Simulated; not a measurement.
# VPbO3 (P4mm): one cell under locks on the spin (series 2)

Task: run VPbO3 (P4mm) at one cell with the spin set up in several ways. Cell and atoms stay fixed.

Computed with an electronic-structure code (DFT PBEsol+U (U_eff = 1 eV on V d), plane waves, PAW, no spin–orbit coupling unless a run says so, unless a step's input says otherwise).

## (1) Starting point

The structure is tetragonal, space group P4mm (No. 99). Conventional cell: a = 3.800 Å, b = 3.800 Å, c = 4.670 Å, α = 90.00°, β = 90.00°, γ = 90.00°. V (site symmetry 4mm) has 5 O at 1.67 to 1.98 Å as nearest neighbours. Pb (site symmetry 4mm) has 4 O at 2.39 Å as nearest neighbours. O (site symmetry 2mm) is surrounded by 2 V at 1.98 Å and 2 Pb at 2.39 Å. O (site symmetry 4mm) is surrounded by 1 V at 1.67 Å.

Structure file:

```cif
data_structure
_symmetry_space_group_name_H-M 'P4mm'
_symmetry_Int_Tables_number 99
_cell_length_a 3.8000
_cell_length_b 3.8000
_cell_length_c 4.6703
_cell_angle_alpha 90.000
_cell_angle_beta 90.000
_cell_angle_gamma 90.000
_cell_volume 67.44
loop_
_atom_site_label
_atom_site_type_symbol
_atom_site_symmetry_multiplicity
_atom_site_Wyckoff_symbol
_atom_site_fract_x
_atom_site_fract_y
_atom_site_fract_z
_atom_site_occupancy
V1 V 1 a 0.00000 0.00000 0.00000 1
Pb1 Pb 1 b 0.50000 0.50000 0.57080 1
O1 O 2 c 0.50000 0.00000 0.88060 1
O2 O 1 a 0.00000 0.00000 0.35800 1
```

The runs: total moment locked at zero, no site moments, 0.00 μB per cell; site moments held (series factor 0.6; the input gives the size); ferromagnetic start, free, default search; no spin polarisation; total moment locked, 0.50 μB per cell.

An earlier series on this cell reached its lowest free state from «ferromagnetic start, free, symmetry kept, no search», perhaps among other starts.

## (2) Total moment locked at zero, no site moments, 0.00 μB per cell

File input.yaml:

```yaml
crystal:
  lattice:
    - [3.80004987, 0.0, 0.0]
    - [0.0, 3.80004987, 0.0]
    - [0.0, 0.0, 4.67029984]
  atoms:
    - { symbol: V, position: [0.0, 0.0, 0.0] }
    - { symbol: Pb, position: [0.5, 0.5, 0.5708] }
    - { symbol: O, position: [0.5, 0.0, 0.8806] }
    - { symbol: O, position: [0.0, 0.5, 0.8806] }
    - { symbol: O, position: [0.0, 0.0, 0.358] }
basis:
  ecutwfc: 420
  ecutrho_ratio: 4
kpoints:
  mp_grid: { grid: [5, 5, 4] }
hamiltonian:
  xc: pbesol
  hubbard: { sites: [{ site: 0, l: d, u_eff: 1.0 }] }
scf:
  occupations: { method: gaussian, width: 0.05 }
  lower_state_search: "off"
  max_iter: 150
output:
  forces: true
  stress: true
  eigenvalues: true
  populations: true
  hubbard: { sites: [{ site: 0, l: d }] }
magnetization:
  spin_polarized: true
  initial_magnetization: 0.0
  spin_locking: { lock_magnetization: hard }
```

The lock stays on to the end, so the result is a constrained state.

Launch:

```
$ dft run input.yaml --threads 4 --pin off --max-ram 6144MiB --backend cpu --events-out ev --progress --plain --runs-dir out
```

What it wrote, cut to the lines that bear on the results:

```text
Warning: output.stress: scf.convergence.dr2_threshold = 1e-7 eV (the SCF's general default) is looser than the 5e-10 eV advised for a printed stress (1e-10 eV for each atom of the cell: 5). What an SCF threshold leaves in a stress goes as its square root, and in the free energy as the [...]
Warning: RAYON_NUM_THREADS=4 ignored (pool sized by the plan → 4); use --threads N
V: projections on atomic orbitals take those of the free atom [Ne] 3s2 3p6 3d3 4s2, of charge +0.00 (hamiltonian.pseudopotentials.projection_atoms); the dataset's partial waves leave at most 5.8e-7 of an orbital's norm unspanned inside its sphere
Pb: projections on atomic orbitals take those of the free atom [Xe 4f14] 5d10 6s2 6p2, of charge +0.00 (hamiltonian.pseudopotentials.projection_atoms); the dataset's partial waves leave at most 2.1e-5 of an orbital's norm unspanned inside its sphere
O: projections on atomic orbitals take those of the free atom [He] 2s2 2p4, of charge +0.00 (hamiltonian.pseudopotentials.projection_atoms); the dataset's partial waves leave at most 1.9e-8 of an orbital's norm unspanned inside its sphere
[...]
Pseudopotentials: kind: paw
Pseudopotential: V, paw, valence charge 13, recommended cutoff 420 eV (normal), V.paw
Pseudopotential: Pb, paw, valence charge 14, recommended cutoff 420 eV (normal), Pb.paw
Pseudopotential: O, paw, valence charge 6, recommended cutoff 420 eV (normal), O.paw
Functional definition: PBEsol
[...]
Crystal: 5 atoms, lattice volume = 67.441 Å³
[...]
Per-site moments (μB) at R_I (Å): [(0.0, 0.689686528872), (0.0, 0.9851321685804854), (0.0, 0.8168177273506182), (0.0, 0.8168177273506182), (0.0, 0.689686528872)]
Free energy (F): -16323.394916 eV
[...]
E sigma→0 (E₀):  -16323.389744 eV
Entropy (-TS):   -0.010345 eV (-2.069 meV/atom)
Fermi energy:    11.337930 (↑ 11.337930, ↓ 11.337930) eV
[...]
--- Forces (eV/Å), atoms counted from 1 ---
  atom   1  V      0.00000000     0.00000000     0.31079910
  atom   2  Pb     0.00000000     0.00000000    -0.34063604
  atom   3  O     -0.00000000     0.00000000     0.30318853
  atom   4  O      0.00000000     0.00000000     0.30318853
  atom   5  O      0.00000000     0.00000000    -0.57657087
[...]
--- Stress (GPa, compression-positive) ---
       -3.016469       0.000000       0.000000
        0.000000      -3.016469       0.000000
        0.000000       0.000000      -2.680790
  P = ⅓ Tr σ = -2.9046 GPa (-29.046 kbar)
--- Band table (eV; the first three rows and the last of 36) ---
[... band rows left out ...]
[...]
Occupation matrices written to <dir>
--- Löwdin populations: 5 sites ---
  site symbol       q [e]    m [muB]
     0      V     11.7097     0.0000
     1     Pb     13.1046     0.0000
     2      O      6.7274     0.0000
     3      O      6.7274     0.0000
     4      O      6.5580     0.0000
  spilling = 0.003842 (of n_electrons = 45.000000)
--- Occupation matrices: 1 shell (run DFT+U table (all-electron-ortho-atomic); ε = 8.97e-4) ---
  V0 d_3D: site group C4v (4mm)
  V0 d_3D up     Tr n = 1.6725  λ = 0.262 0.262 0.262 0.324 0.562  [3× xz 0.33 E(0.67) | z2 1.00 A1(1.00) | xy 1.00 B2(1.00)]
  V0 d_3D dn     Tr n = 1.6725  λ = 0.262 0.262 0.262 0.324 0.562  [3× xz 0.33 E(0.67) | z2 1.00 A1(1.00) | xy 1.00 B2(1.00)]
  Tr n, λ and their labels are of the run-group-symmetrised matrices; stabiliser: 16 of 16 elements of G0×{1,Θ} (closed), max defect 9.1e-16 at τ = 1.9e-4
```

Run time: 1.9 s. Hardware: 4 threads of Intel Xeon Platinum 8559C (Emerald Rapids), shared host; peak memory 0.48 GiB.

End state: no gap, pressure -2.9 GPa, no moment over 0.05 μB in any sphere, largest force component 0.58 eV/Å, 8 symmetry operations imposed.

How the shells are filled (orbitals counted by the eigenvalues of the occupation matrices):

```tsv
shell	channel	electrons	over 0.8	0.2 to 0.8	under 0.2
V 3d (atom 1)	up	1.67	0	5	0
V 3d (atom 1)	down	1.67	0	5	0
```

## (3) Site moments held (series factor 0.6; the input gives the size)

input.yaml, as its differences from that of step 2:

```diff
@@ -6,3 +6,3 @@
   atoms:
-    - { symbol: V, position: [0.0, 0.0, 0.0] }
+    - { symbol: V, position: [0.0, 0.0, 0.0], spin: 0.42 }
     - { symbol: Pb, position: [0.5, 0.5, 0.5708] }
@@ -31,3 +31,2 @@
   spin_polarized: true
-  initial_magnetization: 0.0
-  spin_locking: { lock_magnetization: hard }
+  spin_locking: { lock_spins: true }
```

The lock stays on to the end, so the result is a constrained state.

Launch:

```
$ dft run input.yaml --threads 4 --pin off --max-ram 6144MiB --backend cpu --events-out ev --progress --plain --runs-dir out
```

What it wrote, cut to the lines that bear on the results:

```text
Warning: output.stress: scf.convergence.dr2_threshold = 1e-7 eV (the SCF's general default) is looser than the 5e-10 eV advised for a printed stress (1e-10 eV for each atom of the cell: 5). What an SCF threshold leaves in a stress goes as its square root, and in the free energy as the [...]
Warning: output.stress: the lock of the moments that magnetization.spin_locking holds to the close lets an SCF meet its threshold on dr2 anywhere within the lock's freeze window, and the stress can move with the moments there: no threshold on dr2 bounds that. The window is the square root [...]
Warning: RAYON_NUM_THREADS=4 ignored (pool sized by the plan → 4); use --threads N
V: projections on atomic orbitals take those of the free atom [Ne] 3s2 3p6 3d3 4s2, of charge +0.00 (hamiltonian.pseudopotentials.projection_atoms); the dataset's partial waves leave at most 5.8e-7 of an orbital's norm unspanned inside its sphere
Pb: projections on atomic orbitals take those of the free atom [Xe 4f14] 5d10 6s2 6p2, of charge +0.00 (hamiltonian.pseudopotentials.projection_atoms); the dataset's partial waves leave at most 2.1e-5 of an orbital's norm unspanned inside its sphere
[...]
  atom   3  O     -0.00000000     0.00000000     0.07263922
  atom   4  O      0.00000000     0.00000000     0.07263922
  atom   5  O      0.00000000     0.00000000    -0.70745965
[...]
--- Stress (GPa, compression-positive) ---
       -1.609524       0.000000       0.000000
        0.000000      -1.609524       0.000000
        0.000000       0.000000      -2.281434
  P = ⅓ Tr σ = -1.8335 GPa (-18.335 kbar)
--- Band table (eV; the first three rows and the last of 36) ---
[... band rows left out ...]
[...]
Occupation matrices written to <dir>
--- Löwdin populations: 5 sites ---
  site symbol       q [e]    m [muB]
     0      V     11.6772     0.6578
     1     Pb     13.1209     0.0417
     2      O      6.7381     0.0719
     3      O      6.7381     0.0719
     4      O      6.5520     0.0685
  spilling = 0.003859 (of n_electrons = 45.000000)
--- Occupation matrices: 1 shell (run DFT+U table (all-electron-ortho-atomic); ε = 2.73e-3) ---
  V0 d_3D: site group C4v (4mm)
  V0 d_3D up     Tr n = 1.9849  λ = 0.239 0.239 0.250 0.310 0.946  [2× xz 0.50 E(1.00) | x2-y2 1.00 B1(1.00) | z2 1.00 A1(1.00) | xy 1.00 B2(1.00)]
  V0 d_3D dn     Tr n = 1.3278  λ = 0.132 0.283 0.285 0.285 0.342  [xy 1.00 B2(1.00) | 3× xz 0.33 E(0.67) | z2 1.00 A1(1.00)]
  Tr n, λ and their labels are of the run-group-symmetrised matrices; stabiliser: 8 of 16 elements of G0×{1,Θ} (closed), max defect 1.1e-15 at τ = 5.8e-4
```

It took 6.5 s on 4 threads of Intel Xeon Platinum 8559C (Emerald Rapids), shared host; peak memory 0.49 GiB.

It ends with no gap, pressure -1.8 GPa, moments in spheres V 0.43; O 0.06 μB, largest force component 0.89 eV/Å, 8 symmetry operations imposed.

The shells' filling, with natural orbitals sorted by occupation:

```tsv
shell	channel	electrons	over 0.8	0.2 to 0.8	under 0.2
V 3d (atom 1)	up	1.98	1	4	0
V 3d (atom 1)	down	1.33	0	4	1
```

## (4) Ferromagnetic start, free, default search

input.yaml, as its differences from that of step 3:

```diff
@@ -6,3 +6,3 @@
   atoms:
-    - { symbol: V, position: [0.0, 0.0, 0.0], spin: 0.42 }
+    - { symbol: V, position: [0.0, 0.0, 0.0], spin: 1.0 }
     - { symbol: Pb, position: [0.5, 0.5, 0.5708] }
@@ -21,4 +21,2 @@
   occupations: { method: gaussian, width: 0.05 }
-  lower_state_search: "off"
-  max_iter: 150
 output:
@@ -31,2 +29 @@
   spin_polarized: true
-  spin_locking: { lock_spins: true }
```

Launch:

```
$ dft run input.yaml --threads 4 --pin off --max-ram 6144MiB --backend cpu --events-out ev --progress --plain --runs-dir out
```

What it wrote, cut to the lines that bear on the results:

```text
Warning: RAYON_NUM_THREADS=4 ignored (pool sized by the plan → 4); use --threads N
V: projections on atomic orbitals take those of the free atom [Ne] 3s2 3p6 3d3 4s2, of charge +0.00 (hamiltonian.pseudopotentials.projection_atoms); the dataset's partial waves leave at most 5.8e-7 of an orbital's norm unspanned inside its sphere
Pb: projections on atomic orbitals take those of the free atom [Xe 4f14] 5d10 6s2 6p2, of charge +0.00 (hamiltonian.pseudopotentials.projection_atoms); the dataset's partial waves leave at most 2.1e-5 of an orbital's norm unspanned inside its sphere
O: projections on atomic orbitals take those of the free atom [He] 2s2 2p4, of charge +0.00 (hamiltonian.pseudopotentials.projection_atoms); the dataset's partial waves leave at most 1.9e-8 of an orbital's norm unspanned inside its sphere
[...]
Pseudopotentials: kind: paw
[...]
        0.000000       0.000000      -2.383658
  P = ⅓ Tr σ = -1.6020 GPa (-16.020 kbar)
--- Band table (eV; the first three rows and the last of 36) ---
[... band rows left out ...]
[...]
Occupation matrices written to <dir>
--- Löwdin populations: 5 sites ---
  site symbol       q [e]    m [muB]
     0      V     11.6616     1.0412
     1     Pb     13.1238     0.0405
     2      O      6.7444     0.0049
     3      O      6.7444     0.0049
     4      O      6.5517    -0.0976
  spilling = 0.003870 (of n_electrons = 45.000000)
--- Occupation matrices: 1 shell (run DFT+U table (all-electron-ortho-atomic); ε = 1.19e-3) ---
  V0 d_3D: site group C4v (4mm)
  V0 d_3D up     Tr n = 2.1669  λ = 0.276 0.287 0.287 0.344 0.973  [x2-y2 1.00 B1(1.00) | 2× xz 0.50 E(1.00) | z2 1.00 A1(1.00) | xy 1.00 B2(1.00)]
  V0 d_3D dn     Tr n = 1.1299  λ = 0.114 0.228 0.228 0.254 0.305  [xy 1.00 B2(1.00) | 2× xz 0.50 E(1.00) | x2-y2 1.00 B1(1.00) | z2 1.00 A1(1.00)]
  Tr n, λ and their labels are of the run-group-symmetrised matrices; stabiliser: 8 of 16 elements of G0×{1,Θ} (closed), max defect 1.1e-15 at τ = 2.5e-4
```

Wall time 3.3 s (4 threads of Intel Xeon Platinum 8559C (Emerald Rapids), shared host); peak memory 0.49 GiB.

Result: a gap on the mesh of 0.37 eV, pressure -1.6 GPa, moments in spheres V 0.70; O -0.07 μB, largest force component 0.95 eV/Å, 8 symmetry operations imposed.

The shells' filling, with natural orbitals sorted by occupation:

```tsv
shell	channel	electrons	over 0.8	0.2 to 0.8	under 0.2
V 3d (atom 1)	up	2.17	1	4	0
V 3d (atom 1)	down	1.13	0	4	1
```

## (5) No spin polarisation

input.yaml, as its differences from that of step 4:

```diff
@@ -6,3 +6,3 @@
   atoms:
-    - { symbol: V, position: [0.0, 0.0, 0.0], spin: 1.0 }
+    - { symbol: V, position: [0.0, 0.0, 0.0] }
     - { symbol: Pb, position: [0.5, 0.5, 0.5708] }
@@ -21,2 +21,4 @@
   occupations: { method: gaussian, width: 0.05 }
+  lower_state_search: "off"
+  max_iter: 150
 output:
@@ -27,3 +29 @@
   hubbard: { sites: [{ site: 0, l: d }] }
-magnetization:
-  spin_polarized: true
```

Launch:

```
$ dft run input.yaml --threads 4 --pin off --max-ram 6144MiB --backend cpu --events-out ev --progress --plain --runs-dir out
```

What it wrote, cut to the lines that bear on the results:

```text
Warning: RAYON_NUM_THREADS=4 ignored (pool sized by the plan → 4); use --threads N
V: projections on atomic orbitals take those of the free atom [Ne] 3s2 3p6 3d3 4s2, of charge +0.00 (hamiltonian.pseudopotentials.projection_atoms); the dataset's partial waves leave at most 5.8e-7 of an orbital's norm unspanned inside its sphere
Pb: projections on atomic orbitals take those of the free atom [Xe 4f14] 5d10 6s2 6p2, of charge +0.00 (hamiltonian.pseudopotentials.projection_atoms); the dataset's partial waves leave at most 2.1e-5 of an orbital's norm unspanned inside its sphere
O: projections on atomic orbitals take those of the free atom [He] 2s2 2p4, of charge +0.00 (hamiltonian.pseudopotentials.projection_atoms); the dataset's partial waves leave at most 1.9e-8 of an orbital's norm unspanned inside its sphere
[...]
Pseudopotentials: kind: paw
[...]
  atom   4  O      0.00000000     0.00000000     0.30319498
  atom   5  O      0.00000000     0.00000000    -0.57660853
[...]
--- Stress (GPa, compression-positive) ---
       -3.016564       0.000000       0.000000
        0.000000      -3.016564       0.000000
        0.000000       0.000000      -2.680952
  P = ⅓ Tr σ = -2.9047 GPa (-29.047 kbar)
--- Band table (eV; the first three rows and the last of 18) ---
[... band rows left out ...]
[...]
Occupation matrices written to <dir>
--- Löwdin populations: 5 sites ---
  site symbol       q [e]
     0      V     11.7097
     1     Pb     13.1046
     2      O      6.7274
     3      O      6.7274
     4      O      6.5580
  spilling = 0.003842 (of n_electrons = 45.000000)
--- Occupation matrices: 1 shell (run DFT+U table (all-electron-ortho-atomic); ε = 3.85e-3) ---
  V0 d_3D: site group C4v (4mm)
  V0 d_3D -      Tr n = 1.6725  λ = 0.262 0.262 0.262 0.324 0.562  [3× xz 0.33 E(0.67) | z2 1.00 A1(1.00) | xy 1.00 B2(1.00)]
  Tr n, λ and their labels are of the run-group-symmetrised matrices; stabiliser: 16 of 16 elements of G0×{1,Θ} (closed), max defect 9.1e-16 at τ = 8.2e-4
```

Run time: 1.9 s. Hardware: 4 threads of Intel Xeon Platinum 8559C (Emerald Rapids), shared host; peak memory 0.46 GiB.

Result: no gap, pressure -2.9 GPa, no moment over 0.05 μB in any sphere, largest force component 0.58 eV/Å, 8 symmetry operations imposed.

The shells' filling, with natural orbitals sorted by occupation:

```tsv
shell	channel	electrons	over 0.8	0.2 to 0.8	under 0.2
V 3d (atom 1)	each spin	1.67	0	5	0
```

## (6) Total moment locked, 0.50 μB per cell

input.yaml, as its differences from that of step 5:

```diff
@@ -6,3 +6,3 @@
   atoms:
-    - { symbol: V, position: [0.0, 0.0, 0.0] }
+    - { symbol: V, position: [0.0, 0.0, 0.0], spin: 0.5 }
     - { symbol: Pb, position: [0.5, 0.5, 0.5708] }
@@ -29 +29,5 @@
   hubbard: { sites: [{ site: 0, l: d }] }
+magnetization:
+  spin_polarized: true
+  initial_magnetization: 0.5
+  spin_locking: { lock_magnetization: hard }
```

The lock stays on to the end, so the result is a constrained state.

Launch:

```
$ dft run input.yaml --threads 4 --pin off --max-ram 6144MiB --backend cpu --events-out ev --progress --plain --runs-dir out
```

What it wrote, cut to the lines that bear on the results:

```text
Warning: output.stress: scf.convergence.dr2_threshold = 1e-7 eV (the SCF's general default) is looser than the 5e-10 eV advised for a printed stress (1e-10 eV for each atom of the cell: 5). What an SCF threshold leaves in a stress goes as its square root, and in the free energy as the [...]
Warning: RAYON_NUM_THREADS=4 ignored (pool sized by the plan → 4); use --threads N
V: projections on atomic orbitals take those of the free atom [Ne] 3s2 3p6 3d3 4s2, of charge +0.00 (hamiltonian.pseudopotentials.projection_atoms); the dataset's partial waves leave at most 5.8e-7 of an orbital's norm unspanned inside its sphere
Pb: projections on atomic orbitals take those of the free atom [Xe 4f14] 5d10 6s2 6p2, of charge +0.00 (hamiltonian.pseudopotentials.projection_atoms); the dataset's partial waves leave at most 2.1e-5 of an orbital's norm unspanned inside its sphere
[...]
--- Stress (GPa, compression-positive) ---
       -2.536241       0.000000       0.000000
        0.000000      -2.536241       0.000000
        0.000000       0.000000      -1.156500
  P = ⅓ Tr σ = -2.0763 GPa (-20.763 kbar)
--- Band table (eV; the first three rows and the last of 36) ---
[... band rows left out ...]
[...]
Occupation matrices written to <dir>
--- Löwdin populations: 5 sites ---
  site symbol       q [e]    m [muB]
     0      V     11.6806     0.5312
     1     Pb     13.1099     0.0036
     2      O      6.7366     0.0092
     3      O      6.7366     0.0092
     4      O      6.5608    -0.0537
  spilling = 0.003901 (of n_electrons = 45.000000)
--- Occupation matrices: 1 shell (run DFT+U table (all-electron-ortho-atomic); ε = 2.80e-3) ---
  V0 d_3D: site group C4v (4mm)
  V0 d_3D up     Tr n = 1.9223  λ = 0.258 0.258 0.270 0.332 0.804  [2× xz 0.50 E(1.00) | x2-y2 1.00 B1(1.00) | z2 1.00 A1(1.00) | xy 1.00 B2(1.00)]
  V0 d_3D dn     Tr n = 1.3934  λ = 0.166 0.271 0.317 0.317 0.323  [xy 1.00 B2(1.00) | x2-y2 1.00 B1(1.00) | 2× xz 0.50 E(1.00) | z2 1.00 A1(1.00)]
  Tr n, λ and their labels are of the run-group-symmetrised matrices; stabiliser: 8 of 16 elements of G0×{1,Θ} (closed), max defect 9.5e-16 at τ = 5.9e-4
```

It took 3.4 s on 4 threads of Intel Xeon Platinum 8559C (Emerald Rapids), shared host; peak memory 0.49 GiB.

Result: no gap, pressure -2.1 GPa, moments in spheres V 0.35 μB, largest force component 0.40 eV/Å, 8 symmetry operations imposed.

The shells' filling, with natural orbitals sorted by occupation:

```tsv
shell	channel	electrons	over 0.8	0.2 to 0.8	under 0.2
V 3d (atom 1)	up	1.92	1	4	0
V 3d (atom 1)	down	1.39	0	4	1
```

## (7) The states in order of energy

Energies count from the lowest free state and have the smearing extrapolated to zero; for held moments they are taken at the target, with the constraint's term.

| start | energy (meV/atom) | gap (eV) | pressure (GPa) | largest moment (μB) | SCF cycles | time |
| --- | --- | --- | --- | --- | --- | --- |
| ferromagnetic start, free, symmetry kept, no search (earlier series) | 0.0 | 0.37 | -1.6 | 0.70 | 15 | 3.7 s |
| ferromagnetic start, free, default search | 0.0 | 0.37 | -1.6 | 0.70 | 15 | 3.3 s |
| site moments held (series factor 0.6; the input gives the size) [held] | 23.6 | metal | -1.8 | 0.43 | 39 | 6.5 s |
| total moment locked, 0.50 μB per cell [held] | 48.2 | metal | -2.1 | 0.35 | 16 | 3.4 s |
| total moment locked at zero, no site moments, 0.00 μB per cell [held] | 69.6 | metal | -2.9 | 0.00 | 12 | 1.9 s |
| no spin polarisation | 69.6 | metal | -2.9 | 0.00 | 12 | 1.9 s |

The 2 free runs end within about 1 meV/atom of each other. The run with the program's default settings reaches the lowest one found. Without spin polarisation the energy is 70 meV/atom higher. The cheapest of the held states, «site moments held (series factor 0.6; the input gives the size)», lies +24 meV/atom from the lowest free state; part of that can come from another filling of the orbitals. The lowest state found need not be the ground state, and the geometry wasn't relaxed for any of them. Spin–orbit coupling is left out.
